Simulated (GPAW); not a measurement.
Crystal: Ge.

```
CELL_PARAMETERS angstrom
1.48805 -2.59469 0.00000
1.48805 2.59469 0.00000
0.00000 0.00000 4.72760
ATOMIC_POSITIONS crystal
Ge 0.33345 0.66655 0.25000
Ge 0.66655 0.33345 0.75000
```

This isn't the form of Ge at room conditions, which is diamond.

```yaml
Program: GPAW 26.7.0
Task: relaxation of cell and atoms
Functional: PBEsol
Dispersion: D3(BJ)+ATM
Potentials_or_basis: PAW data sets generated in the run's folder for this functional
Cutoff: 600 eV
Basis: pw
k_mesh: 10 × 10 × 6
Occupations: fermi-dirac, width 0.05 eV
Spin: no spin polarisation
```

At the start: pressure -2.5 GPa; volume 18.25 Å³/atom.

Task: How do energy, volume and symmetry change on relaxing?

Result: Over 10 steps the energy falls by 8.8 meV/atom and the volume is 17.61 Å³/atom (-3.5 %); space group Cmcm (No. 63, to 0.05 Å).

The path:
| step | energy change (eV) | largest force (eV/Å) | pressure (GPa) | volume (Å³) |
| --- | --- | --- | --- | --- |
| 1 | 0.0000 | 0.0007 | -2.54 | 36.51 |
| 2 | -0.0038 | 0.0009 | -2.09 | 36.28 |
| 3 | -0.0131 | 0.0043 | 0.42 | 35.14 |
| 4 | -0.0138 | 0.0052 | 0.43 | 35.13 |
| 5 | -0.0161 | 0.0115 | 0.05 | 35.20 |
| 6 | -0.0168 | 0.0106 | -0.02 | 35.26 |
| 7 | -0.0169 | 0.0110 | -0.02 | 35.25 |
| 8 | -0.0170 | 0.0121 | -0.01 | 35.24 |
| 9 | -0.0174 | 0.0139 | 0.00 | 35.23 |
| 10 | -0.0175 | 0.0151 | 0.01 | 35.23 |

Final structure:
```
Ge
1.0
     1.44357   -2.55896    0.00000
     1.44357    2.55896    0.00000
     0.00000    0.00000    4.76799
Ge
2
Cartesian
  1.4436 0.8481 1.1920
  1.4436 -0.8481 3.5760
```

Caveat: the real-space grid changes only in steps as the cell moves; pairwise dispersion overbinds metals, which lowers pressure and volume.

Time and hardware: the GPAW run behind this (2 atoms in its input) needed 5.3 min of wall time on one thread of Arm Neoverse V1. The host was shared, so the time is rough.
